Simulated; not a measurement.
# Is this Ti3In structure stable?

It was relaxed at this level from a Materials Project cell.

Level of theory: DFT PBE, scalar-relativistic, plane waves, PAW. Cutoff 420 eV, Γ-centred 6×6×8 mesh (8-atom cell), Gaussian smearing of 0.10 eV, no spin polarisation.

```cif
data_structure
_symmetry_space_group_name_H-M 'P6_3/mmc'
_symmetry_Int_Tables_number 194
_cell_length_a 5.9216
_cell_length_b 5.9216
_cell_length_c 4.7923
_cell_angle_alpha 90.000
_cell_angle_beta 90.000
_cell_angle_gamma 120.000
_cell_volume 145.53
loop_
_atom_site_label
_atom_site_type_symbol
_atom_site_symmetry_multiplicity
_atom_site_Wyckoff_symbol
_atom_site_fract_x
_atom_site_fract_y
_atom_site_fract_z
_atom_site_occupancy
Ti1 Ti 6 h 0.16448 0.32896 0.25000 1
In1 In 2 d 0.33333 0.66667 0.75000 1
```

Formation energies are uncorrected and refer to the elements' standard structures at the same level.

Question: These tests were run: energy against the elements; phonons on a 1×1×2 q mesh. What do they show?

Answer:

```csv
test,result
energy against the elements,−0.14 eV/atom
phonons on a 1×1×2 q mesh,no imaginary mode on the mesh
```

It fails none of these tests. Competing phases weren't compared here.

The run for the phonons used a 6×6×8 k mesh and Fermi–Dirac smearing of 0.15 eV.

Wall times, where recorded: PBE single point (2 runs, 8 atoms), 11 to 43 s each; PBE cell relaxation (8 atoms), 3.4 min; PBE phonon run, 28 min. They ran on one thread of Intel Xeon at 2.5 GHz (Skylake/Cascade Lake). Each time covers all that its run computed. The hosts were shared with other jobs. The program was a development build.
